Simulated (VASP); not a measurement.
A run of VASP 6.6.1 is set up as follows.

File INCAR:

```
ALGO = Normal
EDIFF = 1E-6
ENCUT = 500
GGA_COMPAT = False
ISIF = 2
ISMEAR = -1
LASPH = True
LCHARG = False
LREAL = False
LWAVE = False
NBANDS = 11
NELM = 120
PREC = Accurate
SIGMA = 0.05
```

KPOINTS

```
k-points
0
Gamma
  12 12 12
```

POSCAR

```
AlP
1.0
    0.0000000000      2.7255000000      2.7255000000
    2.7255000000      0.0000000000      2.7255000000
    2.7255000000      2.7255000000      0.0000000000
P Al
1 1
Direct
    0.7500000000      0.7500000000      0.7500000000
    0.0000000000      0.0000000000      0.0000000000
```

Potentials or basis: VASP PAW LDA potentials, release 64 (P, Al).

The run is started by

```console
$ cat potpaw_LDA.64/P/POTCAR potpaw_LDA.64/Al/POTCAR > POTCAR
$ mpirun -np 1 vasp_std > vasp.out
```

Question: Predict the pressure.

Answer: -0.8 GPa.

Question: Predict the band gap on the k mesh.

Answer: 1.43 eV, indirect (least direct gap 3.16 eV).

**What was measured.**

From a printed reference work, data compilation, for a bulk crystal of AlP at 4.2 K: band gap 2.505 eV (indirect).

Measured gap of AlP: 2.505 eV (indirect; 4.2 K; a printed reference work, data compilation). This calculation gives 1.43 eV (-1.07 eV). The value is that of LDA on a finite k mesh, which can miss the band edges, without temperature or zero-point motion. Semilocal functionals fall short of measured gaps as a rule.

The LDA single point behind this (2 atoms in its input) took 12 s of wall time on one MPI rank of AMD EPYC 9R45 (Zen 5). The host was shared with other jobs, which can slow a run.
